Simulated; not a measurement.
Structure: Ba3MgTa2O9 (P-3m1) from a database structure, at its r2SCAN minimum. It is trigonal, P-3m1 (No. 164); a = 5.781 Å, c = 7.103 Å in the conventional setting, 13.70 Å³ an atom. Ba has 12 O at 2.89–2.91 Å; Ba has 12 O at 2.88–2.89 Å; Mg has 6 O at 2.12 Å; Ta has 6 O at 1.93–2.09 Å; O has 1 Ta at 1.93 Å and 1 Mg at 2.12 Å and 4 Ba at 2.88–2.90 Å; O has 2 Ta at 2.09 Å and 4 Ba at 2.89–2.91 Å.

```
Ba Mg Ta O
1.0
     5.78052    0.00000    0.00000
    -2.89026    5.00608    0.00000
     0.00000    0.00000    7.10270
Ba Mg Ta O
3 1 2 9
Direct
  0.33333 0.66667 0.66376
  0.00000 0.00000 0.00000
  0.66667 0.33333 0.33624
  0.00000 0.00000 0.50000
  0.33333 0.66667 0.17704
  0.66667 0.33333 0.82296
  0.82809 0.17191 0.67521
  0.82809 0.65617 0.67521
  0.34383 0.17191 0.67521
  0.65617 0.82809 0.32479
  0.17191 0.34383 0.32479
  0.17191 0.82809 0.32479
  0.50000 0.00000 0.00000
  0.00000 0.50000 0.00000
  0.50000 0.50000 0.00000
```

The questions ask for values computed with a plane-wave code on this geometry. Calculated for a static, non-magnetic cell.

Question: Is there a gap with PBE, and of what kind?

Answer: The PBE gap is indirect, 3.45 eV (A to Γ), below the direct gap of 3.62 eV at Γ.

Question: What does PBE+SOC give for the gap (6×6×4 mesh)?

Answer: With PBE+SOC the valence top lies at A and the conduction bottom at Γ, 3.37 eV higher; the smallest vertical gap, at Γ, is 3.50 eV. The gap differs by -0.08 eV from PBE's.

Question: Estimate the gap with r2SCAN on 6×6×4.

Answer: With r2SCAN the valence top lies at A and the conduction bottom at Γ, 3.89 eV higher; the smallest vertical gap, at Γ, is 4.07 eV. The gap differs by +0.44 eV from PBE's.

Question: How does the gap change from PBE to HSE06 (6×6×2)?

Answer: HSE06 gives an indirect gap of 4.89 eV, from A to Γ; the least direct gap is 5.07 eV at Γ. The gap differs by +1.44 eV from PBE's.

Question: Estimate the gap with PBE0 on 6×6×2.

Answer: PBE0 gives an indirect gap of 5.64 eV, from A to Γ; the least direct gap is 5.82 eV at Γ. The gap differs by +2.19 eV from PBE's.

Only the levels marked +SOC include spin-orbit coupling.

The meshes of the hybrids are coarse, so their gaps aren't converged to the digits shown.

Time and hardware: 7 timed runs behind this (inputs of 15 atoms) took 50 s to 5.9 min of wall time each (median 90 s), on one NVIDIA H100 GPU, with 2 threads of AMD EPYC 7R13 (Zen 3). For example: r2SCAN single point, 50 s; PBE band structure, 89 s; r2SCAN relaxation, 90 s; PBE relaxation, 97 s; PBE0 single point, 5.3 min; HSE06 single point, 5.9 min. This isn't a like-for-like benchmark. The hosts were shared, and the program was a development build.
